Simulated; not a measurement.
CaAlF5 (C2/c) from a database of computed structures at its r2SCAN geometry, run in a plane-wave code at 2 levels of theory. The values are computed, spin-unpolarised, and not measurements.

The r2SCAN input:
```yaml
crystal:
  lattice:
    - [4.3609884104, -3.1551548751, -0.0030745193]
    - [4.3609884104, 3.1551548751, -0.0030745193]
    - [-3.0851973623, 0.0, 6.6426921489]
  atoms:
    - { symbol: Ca, position: [0.5448387961, 0.4551612039, 0.25] }
    - { symbol: Ca, position: [0.4551612039, 0.5448387961, 0.75] }
    - { symbol: Al, position: [0.0, 0.0, 0.5] }
    - { symbol: Al, position: [0.0, 0.0, 0.0] }
    - { symbol: F, position: [0.202841797, 0.240937669, 0.6139404675] }
    - { symbol: F, position: [0.759062331, 0.797158203, 0.8860595325] }
    - { symbol: F, position: [0.797158203, 0.759062331, 0.3860595325] }
    - { symbol: F, position: [0.240937669, 0.202841797, 0.1139404675] }
    - { symbol: F, position: [0.0598490088, 0.9401509912, 0.75] }
    - { symbol: F, position: [0.9401509912, 0.0598490088, 0.25] }
    - { symbol: F, position: [0.2711721418, 0.7039000647, 0.0273884347] }
    - { symbol: F, position: [0.2960999353, 0.7288278582, 0.4726115653] }
    - { symbol: F, position: [0.7288278582, 0.2960999353, 0.9726115653] }
    - { symbol: F, position: [0.7039000647, 0.2711721418, 0.5273884347] }
kpoints:
  mp_grid: { grid: [6, 6, 4] }
  band_path:
    path:
      - [0.0, 0.0, 0.0]
      - [-0.4091942077, 0.4091942077, 0.0]
      - [-0.5908057923, -0.4091942077, 0.0]
      - [-0.5, -0.5, 0.0]
      - [-0.5, -0.5, 0.5]
      - [-0.6707826477, -0.3292173523, 0.5]
      - [-0.3292173523, 0.3292173523, 0.5]
      - [0.0, 0.0, 0.5]
      - [-0.5, 0.0, 0.5]
    npoints: 1
hamiltonian:
  xc: r2scan
scf:
  occupations: { method: fixed }
  n_extra_bands: 7
output:
  forces: true
  stress: true
  eigenvalues: true
  write_density: true
  write_potential: true
  elf: true
  volumetric_format: npy
```

Main results, then, where recorded, the levels near the gap in eV from the Fermi energy (columns number the bands from 0), one row a point of the path (Γ, C, C₂, Y₂, M₂, D, D₂, A, L₂):
```
Crystal: 14 atoms, lattice volume = 182.742 Å³
Symmetry: 4 space group operations
Space group: C2/c (ITA 15)
```
```
Basis set: ecut = 500 eV, 4617 PW (Γ)
Bands: 55, of which v1, the nominal top of the filled ones, is band 48 counted from 1 (47 counted from 0)
k-points: 47 of 144
Free energy (F): -12849.083300 eV
Fermi energy:    0.790518 eV
--- Forces (eV/Å), atoms counted from 1 ---
  atom   1  Ca      0.00000      0.00479      0.00000
  atom   2  Ca      0.00000    -0.00479      0.00000
  atom   3  Al      0.00000      0.00000      0.00000
  atom   4  Al      0.00000      0.00000      0.00000
  atom   5  F       0.00092    -0.00137    -0.00008
  atom   6  F     -0.00092    -0.00137      0.00008
  atom   7  F     -0.00092      0.00137      0.00008
  atom   8  F       0.00092      0.00137    -0.00008
  atom   9  F       0.00000      0.00008      0.00000
  atom  10  F       0.00000    -0.00008      0.00000
  atom  11  F     -0.00255    -0.00119      0.00134
  atom  12  F       0.00255    -0.00119    -0.00134
  atom  13  F       0.00255      0.00119    -0.00134
  atom  14  F     -0.00255      0.00119      0.00134
--- Stress (GPa, compression-positive) ---
        0.003876       0.000000      -0.006350
        0.000000       0.004415       0.000000
       -0.006351       0.000000      -0.000711
  P = ⅓ Tr σ = 0.0025 GPa (0.025 kbar)
```
```tsv
band_44	band_45	band_46	band_47	band_48	band_49	band_50
-0.345	-0.230	-0.113	0.000	8.210	9.890	9.942
-0.470	-0.355	-0.222	-0.152	9.895	9.932	10.008
-0.470	-0.355	-0.222	-0.152	9.895	9.932	10.008
-0.472	-0.386	-0.230	-0.142	9.897	9.909	10.006
-0.376	-0.376	-0.271	-0.271	10.007	10.007	10.126
-0.411	-0.411	-0.219	-0.219	10.002	10.002	10.201
-0.411	-0.411	-0.219	-0.219	10.002	10.002	10.201
-0.389	-0.389	-0.063	-0.063	9.473	9.473	10.006
-0.413	-0.390	-0.292	-0.091	10.012	10.016	10.111
```

The r2SCAN gap is direct at Γ: 8.21 eV.

Q: Another run on the same cell gave
```
Basis set: ecut = 420 eV, 3579 PW (Γ)
Bands: 55, of which v1, the nominal top of the filled ones, is band 48 counted from 1 (47 counted from 0)
k-points: 14 of 32
hybrid outer 1: dexx = +4.442e-2 eV, tail = 6.58e-5 eV
hybrid outer 2: dexx = +1.923e-6 eV, tail = 3.85e-8 eV, Δε = 1.41e-3 eV, ΔF = 1.16e-3 eV/Å
Free energy (F): -12819.898586 eV
Fermi energy:    -0.734425 eV
--- Forces (eV/Å), atoms counted from 1 ---
  atom   1  Ca      0.00000      0.03770      0.00000
  atom   2  Ca      0.00000    -0.03770      0.00000
  atom   3  Al      0.00000      0.00000      0.00000
  atom   4  Al      0.00000      0.00000      0.00000
  atom   5  F     -0.07108    -0.00534    -0.03660
  atom   6  F       0.07108    -0.00534      0.03660
  atom   7  F       0.07108      0.00534      0.03660
  atom   8  F     -0.07108      0.00534    -0.03660
  atom   9  F       0.00000      0.01196      0.00000
  atom  10  F       0.00000    -0.01196      0.00000
  atom  11  F       0.01393      0.05605    -0.01944
  atom  12  F     -0.01393      0.05605      0.01944
  atom  13  F     -0.01393    -0.05605      0.01944
  atom  14  F       0.01393    -0.05605    -0.01944
--- Stress (GPa, compression-positive) ---
        0.506131       0.000000      -0.253889
        0.000000       0.878588       0.000000
       -0.253893       0.000000       0.940539
  P = ⅓ Tr σ = 0.7751 GPa (7.751 kbar)
```
```tsv
band_44	band_45	band_46	band_47	band_48	band_49	band_50
-0.340	-0.232	-0.118	0.000	10.413	12.497	12.578
-0.473	-0.367	-0.223	-0.159	12.503	12.552	12.558
-0.473	-0.367	-0.223	-0.159	12.503	12.552	12.558
-0.475	-0.399	-0.232	-0.148	12.505	12.511	12.524
-0.383	-0.383	-0.280	-0.280	12.567	12.567	12.756
-0.418	-0.418	-0.226	-0.226	12.602	12.602	12.863
-0.418	-0.418	-0.226	-0.226	12.602	12.602	12.863
-0.398	-0.398	-0.066	-0.066	11.725	11.725	12.640
-0.424	-0.398	-0.300	-0.094	12.567	12.630	12.655
```
Which level of theory gave it?

A: It is PBE0, judged by the exchange loop and the size of the gap (a near hybrid could fit too), on 4×4×2; the blocks that differ from the first input, but for the band path:
```yaml
kpoints:
  mp_grid: { grid: [4, 4, 2] }
hamiltonian:
  xc: pbe0
```
With PBE0 the gap is 10.41 eV and direct, at Γ. The mean pressure at these positions is +0.8 GPa, compression counted positive. (The program warns that its thresholds are loose for a hybrid's stress.)

Small level splittings and stresses of the hybrids carry the error of their coarser meshes.

Totals of different functionals can't be compared.

Wall time of the runs with 14 atoms in the input: r2SCAN single point, 7 s; PBE band structure, 8.1 s; PBE relaxation, 16 s; r2SCAN relaxation, 17 s; PBE0 single point, 41 s. They ran on one NVIDIA H100 GPU, with 2 threads of AMD EPYC 7R13 (Zen 3). Each time covers all that its run computed. The hosts were shared, and the program was a development build.
